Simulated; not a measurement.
An inverse problem

Cell vectors (Å):

```
3.0807 0.0000 0.0000
0.0000 3.0807 0.0000
0.0000 0.0000 3.0807
```

```csv
atom,a,b,c
Ti,0.5000,0.5000,0.5000
X,0.0000,0.0000,0.0000
```

Theory: r²SCAN, all-electron LAPW, scalar-relativistic. k mesh 14×14×14, strains of ±0.008, Fermi-Dirac smearing of 0.100 eV.

Elastic constants of a crystal by Kohn-Sham DFT: slopes of the stress over finite engineering strains of the given cell, Voigt indices, Cartesian axes as in the cell vectors.

```tsv
index	elastic (GPa)
11	501.3
12	143.4
44	126.8
```

Question: All X atoms are one element. Which one was computed?

Answer: Os; the crystal is TiOs (Pm-3m).

Keep in mind: responses of metals move with mesh and smearing; no spin-orbit coupling on heavy atoms.

Time and hardware: a run of the r2SCAN elastic-constant calculation behind this (2 atoms in its input) took 13 min on one thread of Arm Neoverse V2, with a peak memory of 1.6 GiB. The host was shared with other jobs. The program was a development build.
